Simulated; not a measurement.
**TmSb: density of states with PBEsol+U**

The system is TmSb.

```xyz
2
Lattice="0.0000 3.0527 3.0527 3.0527 0.0000 3.0527 3.0527 3.0527 0.0000" Properties=species:S:1:pos:R:3 pbc="T T T"
Tm    3.0527    3.0527    3.0527
Sb    0.0000    0.0000    0.0000
```

- Program: an electronic-structure code
- Task: density of states
- Functional: PBEsol
- Potentials or basis: all-electron LAPW, scalar-relativistic
- Cutoff: 218 eV (chosen from the basis error)
- Basis error allowed: 0.001 eV/atom
- k mesh: 8 × 8 × 8
- Occupations: fermi-dirac, width 0.05 eV
- Spin: collinear spin, ferromagnetic start
- Starting moments: [2.0, 0.0] μB
- Hubbard terms: Tm f U = 6 eV

The pressure is 2.5 GPa. The band gap on the k mesh is none (metal or under the smearing width) and the net moment is 1.11 μB per cell. The absolute moment is 1.13 μB per cell and the site moments are Tm +1.09; Sb +0.01 μB.

Levels at points of the mesh, in eV from the Fermi level:
Spin up:
| k point | band 25 | band 26 | band 27 | band 28 | band 29 | band 30 | band 31 | band 32 | band 33 | band 34 |
| --- | --- | --- | --- | --- | --- | --- | --- | --- | --- | --- |
| (0.00, 0.00, 0.00) | -1.67 | -1.67 | 1.84 | 1.84 | 1.84 | 2.93 | 2.93 | 2.93 | 4.00 | 4.00 |
| (0.00, 0.00, -0.50) | -1.58 | -1.57 | -1.57 | -0.65 | -0.65 | 4.53 | 5.23 | 5.45 | 5.45 | 7.44 |
| (0.00, -0.50, -0.50) | -1.62 | -1.62 | -1.59 | 0.33 | 0.33 | 0.97 | 3.61 | 5.17 | 6.44 | 6.44 |
Spin down:
| k point | band 26 | band 27 | band 28 | band 29 | band 30 | band 31 |
| --- | --- | --- | --- | --- | --- | --- |
| (0.00, 0.00, 0.00) | 1.95 | 1.95 | 1.95 | 3.03 | 3.03 | 3.03 |
| (0.00, 0.00, -0.50) | -0.66 | -0.64 | -0.64 | 4.55 | 5.32 | 5.37 |
| (0.00, -0.50, -0.50) | -0.68 | 0.46 | 0.46 | 1.04 | 3.68 | 5.18 |

States per cell in windows of 1 eV (zero at the Fermi level; states under -8 eV left out):
```tsv
from (eV)	up	down
-8.0	0.50	0.53
-7.0	0.00	0.00
-6.0	0.00	0.00
-5.0	0.00	0.00
-4.0	0.10	0.07
-3.0	1.81	0.74
-2.0	6.25	3.36
-1.0	1.37	4.19
0.0	0.43	0.58
1.0	0.09	0.10
2.0	0.27	0.25
3.0	0.63	0.59
4.0	1.09	1.06
5.0	1.33	2.35
6.0	1.48	1.47
7.0	0.95	0.96
```

Wall time 2.1 min on 2 threads of Arm Neoverse V2 (shared host), peak memory 0.52 GiB.

Caveat: the magnetic state may not be the lowest; an open f shell can end in a state above the lowest; the magnetic or orbital state may not be the lowest; U is the effective U less J, on atomic orbitals that reach past the spheres; spin-orbit coupling is left out, which moves the levels of the heavy elements. The state reached can hang on the start; a lower one may exist.
